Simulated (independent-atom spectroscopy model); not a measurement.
Simulated without chemical shifts from Dirac-Slater cross sections, dipole angular factors and TPP-2M paths; analyser transmission is flat. The TPP-2M gap parameter is set to 0, which shortens the paths if the solid is an insulator. Listed are full shells bound by more than 14 eV, with kinetic energy above 150 eV and area above 1 % of the strongest (a doublet is listed only if both partners pass the cuts on binding and kinetic energy, and then whole if its stronger partner passes 1 %); Auger lines and the 2s levels of N, O and F are left out, and shallow levels are bands in real solids. Conditions: photon energy 1486.7 eV, 45° between source and analyser; density 5.863 g/cm³.

Q: Every element of the compound shows at least one peak. Which elements are present, and in what ratio?

```csv
binding energy (eV),relative intensity
20.1,2.0
21.6,1.1
32.1,15.5
33.3,10.8
38.9,1.1
88.6,7.4
91.4,3.8
95.6,22.0
134.2,12.1
136.0,8.3
139.8,3.7
153.2,6.0
270.0,15.3
280.3,7.9
358.7,5.9
528.2,100.0
537.5,68.6
766.4,47.4
812.7,22.0
940.0,12.5
1021.8,33.8
1044.9,16.9
1196.2,7.0
```

In this model the signal per atom, relative to the largest, is 0.307 for the peak at 270.0, 1.00 for the peak at 528.2, 0.675 for the peak at 1021.8.

A: SrZnSb₂. Assignments: 20.1 Sr 4p3/2, 21.6 Sr 4p1/2, 32.1 Sb 4d5/2, 33.3 Sb 4d3/2, 38.9 Sr 4s, 88.6 Zn 3p3/2, 91.4 Zn 3p1/2, 95.6 Sb 4p, 134.2 Sr 3d5/2, 136.0 Sr 3d3/2, 139.8 Zn 3s, 153.2 Sb 4s, 270.0 Sr 3p3/2, 280.3 Sr 3p1/2, 358.7 Sr 3s, 528.2 Sb 3d5/2, 537.5 Sb 3d3/2, 766.4 Sb 3p3/2, 812.7 Sb 3p1/2, 940.0 Sb 3s, 1021.8 Zn 2p3/2, 1044.9 Zn 2p1/2, 1196.2 Zn 2s. Intensity over signal per atom gives Sr 15.3/0.307 ≈ 50, Sb 100.0/1.00 ≈ 100, Zn 33.8/0.675 ≈ 50, in the ratio 1 : 2 : 1.
